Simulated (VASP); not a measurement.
A run of VASP 6.6.1 is set up as follows.

The input INCAR:

```
SYSTEM = CaTl
PREC = Accurate ; ENCUT = 520
EDIFF = 1E-7 ; ISMEAR = 0
SIGMA = 0.1 ; LREAL = .FALSE.
LASPH = .TRUE. ; NELM = 100
ALGO = Normal ; ISIF = 2
LWAVE = .FALSE. ; LCHARG = .TRUE.
GGA = PE ; LELF = .TRUE.
LVHAR = .TRUE. ; NBANDS = 18
```

Contents of KPOINTS:

```
Automatic mesh
0
G
  12 12 12
  0 0 0
```

File POSCAR:

```
CaTl
1.0
    3.9859536400      0.0000000000      0.0000000000
    0.0000000000      3.9859536400      0.0000000000
    0.0000000000      0.0000000000      3.9859536400
Ca Tl
1 1
Direct
    0.0000000000      0.0000000000      0.0000000000
    0.5000000000      0.5000000000      0.5000000000
```

Potentials or basis: VASP PAW PBE potentials, release 64 (Ca_sv, Tl_d).

Run with:

```console
$ cat potpaw_PBE.64/Ca_sv/POTCAR potpaw_PBE.64/Tl_d/POTCAR > POTCAR
$ mpirun -np 1 vasp_std > vasp.out
```

**Question.** What does it give for the band gap on the k mesh?

**Answer.** None (metal or under the smearing width).

**Question.** Estimate the pressure.

**Answer.** -1.7 GPa.

The run has no spin-orbit coupling, so splittings on Tl are missing.

The PBE single point behind this (2 atoms in its input) took 37 s of wall time on one MPI rank of Intel Xeon 6975P-C (Granite Rapids). The host was shared with other jobs.
